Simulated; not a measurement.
# NaVCdO4: field gradients at two levels of theory

Cell: a computed structure from the Materials Project (it need not be an observed phase), atoms as given.

Space group Cmcm (No. 63); a = 6.2166, b = 9.5151, c = 6.8748 Å.

```
site  Wyckoff  site symmetry       x       y       z
  Na       4b          2/m..  0.5000  0.0000  0.5000
   V       4c            m2m  0.5000  0.6398  0.2500
  Cd       4c            m2m  0.5000  0.3246  0.2500
  O7       8g            ..m  0.7760  0.9707  0.7500
  O9       8f            m..  0.5000  0.2513  0.9557
```

One atom of each set is listed; the run and its k-mesh use a cell of 14 atoms with edges of 5.68, 5.68, 6.87 Å.

First run. All values are calculated (DFT, PBE, plane waves and PAW, scalar-relativistic, 420 eV cutoff, Γ-centred 4×4×3 k-points, Fermi–Dirac smearing 0.02 eV), not measured.

```json
{"site": "Na", "V_zz (10²¹ V/m²)": "0.19", "η": "0.16"}
{"site": "V", "V_zz (10²¹ V/m²)": "0.84", "η": "0.92"}
{"site": "Cd", "V_zz (10²¹ V/m²)": "-13.92", "η": "0.68"}
{"site": "O7", "V_zz (10²¹ V/m²)": "-2.49", "η": "0.57"}
{"site": "O9", "V_zz (10²¹ V/m²)": "5.02", "η": "0.56"}
```

Second run. The same atoms and settings, except that the functional is r2SCAN and the cutoff is 500 eV.

Q: What does the second run give?

A: 

```json
{"site": "Na", "V_zz": "0.20", "η": "0.24", "change of V_zz": "+0.01"}
{"site": "V", "V_zz": "-0.70", "η": "0.59", "change of V_zz": "–"}
{"site": "Cd", "V_zz": "-15.75", "η": "0.65", "change of V_zz": "-1.83"}
{"site": "O7", "V_zz": "-2.55", "η": "0.31", "change of V_zz": "-0.06"}
{"site": "O9", "V_zz": "4.78", "η": "0.61", "change of V_zz": "-0.24"}
```

The largest change of V_zz along a kept axis is on Cd, from -13.92 to -15.75. In per cent, |V_zz| changes by +13 on Cd, -5 to +2 on O (all sites that start above 0.5, bar those whose gradient vanishes or changes sign or whose main axis turns by over 40°). Where |V_zz| stays above 0.1 and the axes keep their order, η moves most on O7, from 0.57 to 0.31. On V the largest principal value lies along another axis in the second run, so the two V_zz can't be compared directly.

Without spin–orbit coupling (the program notes it for Cd) the gradients can shift by some per cent, and by up to a factor of two, as the program warns.
For the first run: The largest force is 0.8 eV/Å, so the atoms aren't at the calculated equilibrium and relaxing them would move these values.
For the second run: At this cell the r2SCAN pressure is -7 GPa, so with r2SCAN the cell would shrink if it were relaxed. The entry's cell may itself be off. The largest force is 1.1 eV/Å, so the atoms aren't at the calculated equilibrium and relaxing them would move these values.

Run times: of two timed runs behind this (inputs of 14 atoms), the shorter needed 14 s of wall time and the longer 32 s, on one thread of AMD EPYC 7R13 (Zen 3). Launch command: `dft run input.yaml --threads 1 --pin off --max-ram 2560MiB --backend cpu --events-out ev --progress --plain --runs-dir out`. The hosts were shared, so the times are rough. The program was a development build.
